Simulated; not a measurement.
# MnS: the effect of functional

MnS:

```
Mn S
1.0
     0.00000    2.47346    2.47346
     2.47346    0.00000    2.47346
     2.47346    2.47346    0.00000
Mn S
1 1
Direct
  0.00000 0.00000 0.00000
  0.75000 0.75000 0.75000
```

The cell is a database's computed one.

Alike in all runs:

- Program: an electronic-structure code
- Task: band structure
- Potentials or basis: all-electron LAPW, scalar-relativistic
- Cutoff: 344 eV (chosen from the basis error)
- Basis error allowed: 0.001 eV/atom
- k mesh: 9 × 9 × 9
- Occupations: fermi-dirac, width 0.05 eV
- Spin: collinear spin, ferromagnetic start
- Starting moments: [4.0, 0.0] μB

**Question.** One run gave: pressure 33.9 GPa; moment 3.72 μB. Which functional did it use?
A. LDA
B. r2SCAN
C. PBEsol

**Answer.** B.

```csv
functional,pressure (GPa),moment (μB)
PBEsol,-3.0,0.24
LDA,-6.9,0.14
r2SCAN,33.9,3.72
```

Caveats: the moment fell far below its start of 4 μB, so a state of higher moment may lie lower in energy (some runs); the starting moments weren't kept (some runs); the pressure on the cell as given is tens of GPa (some runs); a cell with one magnetic atom can't hold antiferromagnetic order, which such compounds often take (some runs).

Wall times with 2 atoms in the input: LDA band structure, 7.8 s; PBEsol band structure, 8.9 s; r2SCAN band structure, 12 s. They ran on 2 threads of AMD EPYC 9R45 (Zen 5). This isn't a like-for-like benchmark. The hosts were shared with other jobs. The program was a development build.
